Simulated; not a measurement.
# Sensitivity of the gradients in Ba4LiB3N6 to the input

Cell: a computed structure from the Materials Project (it need not be an observed phase), taken as it stands.

```cif
data_Ba4LiB3N6
_symmetry_space_group_name_H-M 'Im-3m'
_symmetry_Int_Tables_number 229
_cell_length_a 7.9380
_cell_length_b 7.9380
_cell_length_c 7.9380
_cell_angle_alpha 90.000
_cell_angle_beta 90.000
_cell_angle_gamma 90.000
loop_
_atom_site_label
_atom_site_type_symbol
_atom_site_symmetry_multiplicity
_atom_site_Wyckoff_symbol
_atom_site_fract_x
_atom_site_fract_y
_atom_site_fract_z
Ba Ba 8 c 0.2500 0.2500 0.2500
Li Li 2 a 0.0000 0.0000 0.0000
B B 6 b 0.5000 0.0000 0.0000
N N 12 e 0.3290 0.0000 0.0000
```

One atom of each set is listed; the run and its k-mesh use a cell of 14 atoms with edges of 6.87, 6.87, 6.87 Å.

Reference run. Method: Kohn–Sham DFT, PBE, plane waves and PAW, scalar-relativistic, 420 eV cutoff, Γ-centred 5×5×5 k-points, Fermi–Dirac smearing 0.02 eV.

Question: The input is changed as follows: `hamiltonian.xc`: pbe → lda; `scf.mixing.preconditioner`: not typed → kerker_dos. What happens to V_zz (10²¹ V/m²) and η?

Answer: 

```csv
site,V_zz reference,η reference,V_zz changed,η changed
Ba,-10.17,0.00,-10.55,0.00
B,-3.16,0.00,-3.21,0.00
N,-0.088,0.00,-0.29,0.00
```

The largest change of V_zz is on Ba, from -10.17 to -10.55. In per cent, |V_zz| changes by +4 on Ba, +1 on B (all sites that start above 0.5). Sites without a gradient aren't listed. Its pressure is -6 GPa, against -1 GPa in the reference run. SCF iterations: 7 and 8.

On the reference run: Without spin–orbit coupling (the program notes it for Ba) the gradients can shift by some per cent, and by up to a factor of two, as the program warns.

Timing: two timed runs behind this (inputs of 14 atoms) took 17 s of wall time each, on one thread of Arm Neoverse V1. Launch command: `dft run input.yaml --threads 1 --pin off --max-ram 2560MiB --backend cpu --events-out ev --progress --plain --runs-dir out`. The hosts were shared, so the times are rough. The program was a development build.
